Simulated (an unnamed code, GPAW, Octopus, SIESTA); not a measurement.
Mo2C: programs and potentials compared

```
Mo C
1.0
     3.05605    0.00000    0.00000
    -1.52802    2.64662    0.00000
     0.00000    0.00000    4.63896
Mo C
2 1
Direct
  0.66667 0.33333 0.75023
  0.33333 0.66667 0.24977
  0.00000 0.00000 0.50000
```

The cell comes from a database or a generator and needn't be the stable form of this composition.

Alike in all runs: task single point; functional PBEsol; k mesh 10 × 10 × 6; occupations fermi-dirac, width 0.05 eV; no spin polarisation; no spin-orbit coupling. Pressure is positive in compression and, in plane waves, holds the error of the finite cutoff.

```json
{"program and potentials": "GPAW, PAW data sets generated for this functional", "plane-wave cutoff (eV)": "800", "notes": "-", "pressure (GPa)": "-6.30", "largest force (eV/Å)": "0.119"}
{"program and potentials": "unnamed code, all-electron LAPW, scalar-relativistic", "plane-wave cutoff (eV)": "-", "notes": "-", "pressure (GPa)": "-5.85", "largest force (eV/Å)": "0.124"}
{"program and potentials": "Octopus, pseudodojo_pbesol (PseudoDojo 0.4, PBEsol)", "plane-wave cutoff (eV)": "-", "notes": "-", "pressure (GPa)": "-", "largest force (eV/Å)": "0.070"}
{"program and potentials": "SIESTA, files PseudoDojo sr-pbesol-0.4.1-standard, DZP (energy shift 0.003 Ry; two zetas on semicore shells)", "plane-wave cutoff (eV)": "-", "notes": "atomic basis", "pressure (GPa)": "-1.91", "largest force (eV/Å)": "0.347"}
```

Force on atom 1 (Mo), eV/Å:

```tsv
program and potentials	x	y	z
GPAW, PAW data sets generated for this functional	0.000	0.000	-0.119
unnamed code, all-electron LAPW, scalar-relativistic	0.000	0.000	-0.124
Octopus, pseudodojo_pbesol (PseudoDojo 0.4, PBEsol)	0.000	0.000	-0.070
SIESTA, files PseudoDojo sr-pbesol-0.4.1-standard, DZP (energy shift 0.003 Ry; two zetas on semicore shells)	0.000	0.000	0.347
```

The pressure spans -6.30 (GPAW, PAW data sets generated for this functional) to -1.91 GPa (SIESTA, files PseudoDojo sr-pbesol-0.4.1-standard, DZP (energy shift 0.003 Ry; two zetas on semicore shells)), with all-electron results at -5.85. Rows in atomic bases carry the error of their basis and grid, which can be large.

The functional is the same throughout but for its coding, so the spread measures potentials, basis and numerics; runs on potential files found faulty are left out.

Wall time with 3 atoms in the input: PBEsol single point in the unnamed code, 24 s on 2 threads, on Arm Neoverse V1 or Arm Neoverse V2. The hosts were shared with other jobs. The unnamed code was a development build.
